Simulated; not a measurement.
# InAs (F-43m): further runs, part 2 of 3

The steps go on from the part before.

### Step 3. Relaxation of cell and atoms, HSE03

File input.yaml:

```yaml
crystal:
  lattice:
    - [0.0, 3.018, 3.018]
    - [3.018, 0.0, 3.018]
    - [3.018, 3.018, 0.0]
  atoms:
    - { symbol: In, position: [0.0, 0.0, 0.0] }
    - { symbol: As, position: [0.75, 0.75, 0.75] }
hamiltonian:
  xc: { exchange: pbe, correlation: pbe, exx: { coeff: 0.25, omega: 0.3 } }
  pseudopotentials: { kind: paw }
kpoints:
  mp_grid: { grid: [4, 4, 4] }
scf:
  occupations: { method: fermi_dirac, width: 0.05 }
output:
  forces: true
  stress: true
relax:
  f_tol: 0.01
  max_steps: 40
  cell: { stress_tol: 0.05 }
```

Potentials or basis: built-in PAW.

On the command line:

```sh
> dft run input.yaml --threads 2 --pin off --max-ram 5632MiB --backend cpu --events-out ev --progress --plain --runs-dir out
```

Log:

```text
Warning: RAYON_NUM_THREADS=2 ignored (pool sized by the plan → 2); use --threads N
Engine: dft, x86_64-unknown-linux-gnu
Pseudopotentials: kind: paw
Pseudopotential: In, paw, valence charge 13, recommended cutoff 420 eV (normal), In.paw
Pseudopotential: As, paw, valence charge 15, recommended cutoff 420 eV (normal), As.paw
Functional definition: unnamed
  parameter a_1 = 0.25
  parameter omega_1 = 0.3/angstrom
  exchange = pbe_x + (-a_1)*pbe_x_sr(omega_1) + a_1*exact_x_sr(omega_1)
  correlation = pbe_c
Crystal: 2 atoms, lattice volume = 54.978 Å³
Basis set: ecut = 420 eV, 1067 PW (Γ), exchange–correlation on 60×60×60 points (8 copies of the dense FFT grid, shifted against one another)
Bands: 18, of which v1, the nominal top of the filled ones, is band 14 counted from 1 (13 counted from 0)
Symmetry: 24 space group operations
Space group: F-43m (ITA 216), of the structure as read, at distance tolerance 3.8e-5 Å
k-points: 8 of 64 (time reversal used)
Non-local potential: In, projectors of the file, l = 0: 2, l = 1: 2, l = 2: 2, l = 3: 2
Non-local potential: As, projectors of the file, l = 0: 2, l = 1: 2, l = 2: 3, l = 3: 1
PAW form: soft (Blöchl's): semilocal exchange-correlation on the pseudo side does not see the compensation charge
[... 202 lines left out ...]
  E_nonlocal   = -303.541742
  E_hartree    = 1609.411083
  E_xc         = -237.898276
  E_vxc        = -144.465147  (∫ρ·V_xc dr)
  E_exx        = -88.683567  (= α·E_x^exact, valence–valence)
  E_paw        = -5963.511005  (= ΣΔE_a)
  E_vpaw       = 6.337944  (= ΣTr[D̂ρ^β])
  E_aug_tail   = 0.000035  (compensation charges beyond the density's cutoff)
  E_ewald      = -2490.796620
  E_core_change = -0.279843  (= ΣΔE_core)
  E_smearing   = -0.002038  (= −TS)
  E_closure    = 0.000000  (closes the sum)
  Σ components = -10459.504750   (vs F -10459.504750, Δ=0.00e0)
--- Forces (eV/Å), atoms counted from 1 ---
  atom   1  In    -0.00000000     0.00000000     0.00000000
  atom   2  As     0.00000000     0.00000000    -0.00000000
  max |Σ_I F_I| component: 5.96e-17 eV/Å
--- Stress (GPa, compression-positive) ---
        0.009107      -0.000000      -0.000000
       -0.000000       0.009107       0.000000
       -0.000000       0.000000       0.009107
  P = ⅓ Tr σ = 0.0091 GPa (0.091 kbar)
--- Band table (eV; the first three rows and the last of 8) ---
  k-point 0: bands = ["-31.1539", "-31.1539", "-31.1539", "-31.1461", "-31.1461", "-8.9762", "-8.9762", "-8.9762", "-8.8569", "-8.8569", "-5.5688", "7.0610", "7.0610", "7.0610", "7.2525", "11.5135"]
  k-point 1: bands = ["-31.1539", "-31.1538", "-31.1538", "-31.1460", "-31.1460", "-9.0235", "-8.9598", "-8.9598", "-8.8560", "-8.8560", "-4.9578", "3.2769", "6.4891", "6.4891", "8.7516", "12.2410"]
  k-point 2: bands = ["-31.1539", "-31.1538", "-31.1538", "-31.1459", "-31.1459", "-9.0677", "-8.9476", "-8.9476", "-8.8508", "-8.8508", "-4.0866", "1.1032", "6.0609", "6.0609", "8.4645", "12.2924"]
  k-point 7: bands = ["-31.1539", "-31.1539", "-31.1536", "-31.1460", "-31.1458", "-9.0996", "-8.9316", "-8.9099", "-8.8703", "-8.8498", "-3.4830", "1.1502", "4.0732", "4.1855", "11.8242", "11.8484"]
  guard bands above this table: 2 of the run's 18 bands. The solve was not asked for them (output.publish_guard_bands: true or output.eigenvalues: true publishes all)
--- Relaxed structure (4 steps of the walk, 4 accepted, 1 SCFs on fresh bases) ---
  F+E_penalty+E_count = -10459.50474990 eV   max|allowed force component| = 3.498e-17 eV/Å   (the final SCF, on the basis selected at the relaxed cell)
  cell:  # Å, volume = 57.4646 Å³
    - [-1.8343339318424123e-33, 3.062834830864407, 3.062834830864407]
    - [3.062834830864407, 1.0394558947106998e-32, 3.062834830864407]
    - [3.062834830864407, 3.062834830864407, 1.510777807753542e-32]
  atoms:
    - { symbol: In, position: [1.0236953675020514e-33, -5.344487503062659e-34, -1.3799945343728953e-33] }
    - { symbol: As, position: [0.7499999999999999, 0.7499999999999999, 0.7499999999999999] }
```

Wall time 87 s (2 threads of Intel Xeon at 2.70GHz, shared host); peak memory 0.84 GiB.

What came out:

```
Free energy                            : -10459.5047 eV
Relaxed volume                         : 28.73 Å³/atom
Relaxed cell                           : a = 4.332 Å, b = 4.332 Å, c = 4.332 Å, α = 60.00°, β = 60.00°, γ = 60.00°
Space group after relaxing (to 0.05 Å) : F-43m (No. 216)
Energy gained by relaxing              : 9.9 meV/atom
Ionic steps                            : 5
Pressure after relaxing                : 0.0 GPa
Band gap on the k mesh                 : 0.19 eV, direct
```

The path:
| step | energy change (eV) | largest force (eV/Å) | volume (Å³) |
| --- | --- | --- | --- |
| 1 | 0.0000 | 0.0000 | 54.98 |
| 2 | -0.0169 | 0.0000 | 58.39 |
| 3 | -0.0192 | 0.0000 | 57.62 |
| 4 | -0.0193 | 0.0000 | 57.46 |
| 5 | -0.0198 | 0.0000 | 57.46 |

Final structure:
```xyz
2
Lattice="0.0000 3.0628 3.0628 3.0628 0.0000 3.0628 3.0628 3.0628 0.0000" Properties=species:S:1:pos:R:3 pbc="T T T"
In    0.0000    0.0000    0.0000
As    4.5943    4.5943    4.5943
```

Caveat: the k mesh is coarse (spacing up to 0.45 Å⁻¹), so the values aren't converged, least of all with exact exchange; the plane-wave basis is chosen anew once the cell has moved, so the energies of steps on either side of that aren't comparable; spin-orbit coupling is left out, which moves the levels of the heavy elements; the PAW data sets come from PBE, with cores solved anew for the run's functional, which leaves a small shift of forces and pressure. Zero-point motion and thermal expansion aren't in these numbers.

### Step 4. Relaxation of cell and atoms, PBE0

input.yaml: that of step 3 with these lines changed.

```diff
@@ -9,3 +9,3 @@
 hamiltonian:
-  xc: { exchange: pbe, correlation: pbe, exx: { coeff: 0.25, omega: 0.3 } }
+  xc: pbe0
   pseudopotentials: { kind: paw }
```

Potentials or basis: built-in PAW.

On the command line:

```sh
> dft run input.yaml --threads 2 --pin off --max-ram 5632MiB --backend cpu --events-out ev --progress --plain --runs-dir out
```

Log:

```text
Warning: RAYON_NUM_THREADS=2 ignored (pool sized by the plan → 2); use --threads N
[... 4 set-up lines as earlier in the session ...]
Functional definition: PBE0
[... 1 set-up line as earlier in the session ...]
  parameter kappa = 0.804
  parameter beta = 0.06672455060314922
  exchange = (1 - a)*pbe_x(kappa = kappa, mu = beta*pi^2/3) + a*exact_x
  correlation = pbe_c(beta = beta)
Crystal: 2 atoms, lattice volume = 54.978 Å³
Basis set: ecut = 420 eV, 1067 PW (Γ), exchange–correlation on 60×60×60 points (8 copies of the dense FFT grid, shifted against one another)
[... 226 lines left out ...]
        0.000000       0.000603       0.000000
        0.000000       0.000000       0.000603
  P = ⅓ Tr σ = 0.0006 GPa (0.006 kbar)
--- Band table (eV; the first three rows and the last of 8) ---
  k-point 0: bands = ["-31.6220", "-31.6220", "-31.6220", "-31.6141", "-31.6141", "-9.4811", "-9.4811", "-9.4811", "-9.3570", "-9.3570", "-6.1432", "6.7544", "6.7544", "6.7544", "7.7875", "12.0840"]
  k-point 1: bands = ["-31.6220", "-31.6220", "-31.6220", "-31.6140", "-31.6140", "-9.5306", "-9.4642", "-9.4642", "-9.3563", "-9.3563", "-5.5186", "2.8509", "6.1600", "6.1600", "9.2929", "12.8334"]
  k-point 2: bands = ["-31.6219", "-31.6219", "-31.6219", "-31.6139", "-31.6139", "-9.5768", "-9.4515", "-9.4515", "-9.3512", "-9.3512", "-4.6145", "0.5576", "5.7035", "5.7035", "8.9985", "12.8779"]
  k-point 7: bands = ["-31.6220", "-31.6220", "-31.6217", "-31.6139", "-31.6138", "-9.6099", "-9.4347", "-9.4126", "-9.3714", "-9.3505", "-3.9919", "0.6336", "3.6226", "3.7451", "12.4088", "12.4823"]
  guard bands above this table: 2 of the run's 18 bands. The solve was not asked for them (output.publish_guard_bands: true or output.eigenvalues: true publishes all)
--- Relaxed structure (4 steps of the walk, 4 accepted, 1 SCFs on fresh bases) ---
  F+E_penalty+E_count = -10458.80765017 eV   max|allowed force component| = 4.142e-17 eV/Å   (the final SCF, on the basis selected at the relaxed cell)
  cell:  # Å, volume = 56.9140 Å³
    - [2.6750703172701848e-33, 3.053020255588768, 3.053020255588768]
    - [3.053020255588768, 1.304415240421271e-32, 3.053020255588768]
    - [3.053020255588768, 3.053020255588768, 7.388289447698605e-33]
  atoms:
    - { symbol: In, position: [8.801121211511141e-34, -8.162973449951422e-34, -1.1406891237879998e-33] }
    - { symbol: As, position: [0.7499999999999999, 0.7499999999999999, 0.7499999999999999] }
```

It took 65 s on 2 threads of Intel Xeon at 2.70GHz, shared host; peak memory 0.84 GiB.

What came out:

| Quantity | Value |
| --- | --- |
| Free energy | -10458.8077 eV |
| Relaxed volume | 28.46 Å³/atom |
| Relaxed cell | a = 4.318 Å, b = 4.318 Å, c = 4.318 Å, α = 60.00°, β = 60.00°, γ = 60.00° |
| Space group after relaxing (to 0.05 Å) | F-43m (No. 216) |
| Energy gained by relaxing | 6.5 meV/atom |
| Ionic steps | 5 |
| Pressure after relaxing | 0.0 GPa |
| Band gap on the k mesh | 1.03 eV, direct |

Step by step:
```
step  energy change (eV)  largest force (eV/Å)  volume (Å³)
   1              0.0000                0.0000        54.98
   2             -0.0100                0.0000        57.80
   3             -0.0126                0.0000        56.97
   4             -0.0127                0.0000        56.91
   5             -0.0130                0.0000        56.91
```

Final structure:
```cif
data_structure
_symmetry_space_group_name_H-M 'P 1'
_symmetry_Int_Tables_number 1
_cell_length_a 4.3176
_cell_length_b 4.3176
_cell_length_c 4.3176
_cell_angle_alpha 60.000
_cell_angle_beta 60.000
_cell_angle_gamma 60.000
_cell_volume 56.91
loop_
_atom_site_label
_atom_site_type_symbol
_atom_site_fract_x
_atom_site_fract_y
_atom_site_fract_z
_atom_site_occupancy
In1 In 0.00000 0.00000 0.00000 1
As1 As 0.75000 0.75000 0.75000 1
```

Levels at points of the mesh, in eV from the valence-band top:
```
             k point  band 10  band 11  band 12  band 13  band 14  band 15  band 16
  (0.00, 0.00, 0.00)   -16.11   -12.90     0.00     0.00     0.00     1.03     5.33
 (0.00, 0.00, -0.50)   -16.11   -11.37    -6.20    -1.05    -1.05     2.24     6.12
(0.00, -0.50, -0.50)   -16.09   -10.79    -6.28    -2.47    -2.47     2.82     3.39
```

Caveat: the k mesh is coarse (spacing up to 0.45 Å⁻¹), so the values aren't converged, least of all with exact exchange; the plane-wave basis is chosen anew once the cell has moved, so the energies of steps on either side of that aren't comparable; spin-orbit coupling is left out, which moves the levels of the heavy elements; the PAW data sets come from PBE, with cores solved anew for the run's functional, which leaves a small shift of forces and pressure. Zero-point motion and thermal expansion aren't in these numbers.

### Step 5. Relaxation of cell and atoms, B3LYP

input.yaml: that of step 4 with these lines changed.

```diff
@@ -9,3 +9,3 @@
 hamiltonian:
-  xc: pbe0
+  xc: b3lyp
   pseudopotentials: { kind: paw }
```

Potentials or basis: built-in PAW.

On the command line:

```sh
> dft run input.yaml --threads 2 --pin off --max-ram 5632MiB --backend cpu --events-out ev --progress --plain --runs-dir out
```

Log:

```text
Warning: RAYON_NUM_THREADS=2 ignored (pool sized by the plan → 2); use --threads N
[... 4 set-up lines as earlier in the session ...]
Functional definition: B3LYP
  parameter a0 = 0.2
  parameter ax = 0.72
  parameter ac = 0.81
  exchange = (1 - a0 - ax)*slater_x + ax*b88_x + a0*exact_x
  correlation = (1 - ac)*vwn_rpa_c + ac*lyp_c
Crystal: 2 atoms, lattice volume = 54.978 Å³
Basis set: ecut = 420 eV, 1067 PW (Γ), exchange–correlation on 60×60×60 points (8 copies of the dense FFT grid, shifted against one another)
Bands: 18, of which v1, the nominal top of the filled ones, is band 14 counted from 1 (13 counted from 0)
[... 2 set-up lines as earlier in the session ...]
k-points: 8 of 64 (time reversal used)
[... 4 set-up lines as earlier in the session ...]
[... 206 lines left out ...]
  E_hartree    = 1637.339809
  E_xc         = -239.217098
  E_vxc        = -143.471390  (∫ρ·V_xc dr)
  E_exx        = -83.879723  (= α·E_x^exact, valence–valence)
  E_paw        = -5985.323403  (= ΣΔE_a)
  E_vpaw       = -1.791767  (= ΣTr[D̂ρ^β])
  E_aug_tail   = 0.000036  (compensation charges beyond the density's cutoff)
  E_ewald      = -2449.769665
  E_core_change = -0.068116  (= ΣΔE_core)
  E_smearing   = -0.002988  (= −TS)
  E_closure    = 0.000001  (closes the sum)
  Σ components = -10478.263439   (vs F -10478.263439, Δ=0.00e0)
--- Forces (eV/Å), atoms counted from 1 ---
  atom   1  In    -0.00000000     0.00000000     0.00000000
  atom   2  As     0.00000000    -0.00000000    -0.00000000
  max |Σ_I F_I| component: 8.62e-17 eV/Å
--- Stress (GPa, compression-positive) ---
        0.003057       0.000000      -0.000000
        0.000000       0.003057       0.000000
       -0.000000       0.000000       0.003057
  P = ⅓ Tr σ = 0.0031 GPa (0.031 kbar)
--- Band table (eV; the first three rows and the last of 8) ---
  k-point 0: bands = ["-31.3261", "-31.3261", "-31.3261", "-31.3192", "-31.3192", "-9.4487", "-9.4487", "-9.4487", "-9.3490", "-9.3490", "-5.9824", "6.1443", "6.5151", "6.5151", "6.5151", "11.3651"]
  k-point 1: bands = ["-31.3260", "-31.3260", "-31.3260", "-31.3191", "-31.3191", "-9.4882", "-9.4352", "-9.4352", "-9.3483", "-9.3483", "-5.4406", "2.5608", "5.8541", "5.8541", "8.3316", "12.0660"]
  k-point 2: bands = ["-31.3260", "-31.3260", "-31.3260", "-31.3191", "-31.3191", "-9.5256", "-9.4251", "-9.4251", "-9.3442", "-9.3442", "-4.6855", "0.5632", "5.4284", "5.4284", "8.1139", "12.1830"]
  k-point 7: bands = ["-31.3260", "-31.3260", "-31.3258", "-31.3191", "-31.3190", "-9.5537", "-9.4122", "-9.3938", "-9.3600", "-9.3434", "-4.1659", "0.5259", "3.5893", "3.7070", "11.3842", "11.8213"]
  guard bands above this table: 2 of the run's 18 bands. The solve was not asked for them (output.publish_guard_bands: true or output.eigenvalues: true publishes all)
--- Relaxed structure (4 steps of the walk, 4 accepted, 1 SCFs on fresh bases) ---
  F+E_penalty+E_count = -10478.26343922 eV   max|allowed force component| = 4.478e-17 eV/Å   (the final SCF, on the basis selected at the relaxed cell)
  cell:  # Å, volume = 60.4004 Å³
    - [-6.012538998816796e-33, 3.114128952902447, 3.114128952902447]
    - [3.114128952902447, 1.518420865802886e-32, 3.114128952902447]
    - [3.114128952902447, 3.114128952902447, 1.7884755835463523e-32]
  atoms:
    - { symbol: In, position: [-8.82771070157613e-34, 1.1805733588854824e-33, -2.0208012449391134e-34] }
    - { symbol: As, position: [0.7499999999999998, 0.7499999999999998, 0.7499999999999998] }
```

It took 67 s on 2 threads of Intel Xeon at 2.70GHz, shared host; peak memory 0.91 GiB.

Results:

- Free energy: -10478.2634 eV
- Relaxed volume: 30.20 Å³/atom
- Relaxed cell: a = 4.404 Å, b = 4.404 Å, c = 4.404 Å, α = 60.00°, β = 60.00°, γ = 60.00°
- Space group after relaxing (to 0.05 Å): F-43m (No. 216)
- Energy gained by relaxing: 37.9 meV/atom
- Ionic steps: 5
- Pressure after relaxing: 0.0 GPa
- Band gap on the k mesh: none (metal or under the smearing width)

Step by step:
| step | energy change (eV) | largest force (eV/Å) | volume (Å³) |
| --- | --- | --- | --- |
| 1 | 0.0000 | 0.0000 | 54.98 |
| 2 | -0.0712 | 0.0000 | 61.62 |
| 3 | -0.0749 | 0.0000 | 60.51 |
| 4 | -0.0749 | 0.0000 | 60.40 |
| 5 | -0.0759 | 0.0000 | 60.40 |

Final structure:
```
CELL_PARAMETERS angstrom
0.00000 3.11413 3.11413
3.11413 0.00000 3.11413
3.11413 3.11413 0.00000
ATOMIC_POSITIONS crystal
In 0.00000 0.00000 0.00000
As 0.75000 0.75000 0.75000
```

Levels at points of the mesh, in eV from the Fermi level:
| k point | band 12 | band 13 | band 14 | band 15 | band 16 |
| --- | --- | --- | --- | --- | --- |
| (0.00, 0.00, 0.00) | -0.41 | -0.03 | -0.03 | -0.03 | 4.82 |
| (0.00, 0.00, -0.50) | -5.99 | -1.12 | -1.12 | 1.56 | 5.63 |
| (0.00, -0.50, -0.50) | -6.15 | -2.39 | -2.39 | 2.57 | 2.93 |

Caveat: the k mesh is coarse (spacing up to 0.45 Å⁻¹), so the values aren't converged, least of all with exact exchange; the plane-wave basis is chosen anew once the cell has moved, so the energies of steps on either side of that aren't comparable; the PAW data sets come from PBE, with cores solved anew for the run's functional, which leaves a small shift of forces and pressure.

(Continued in part 3 of 3.)
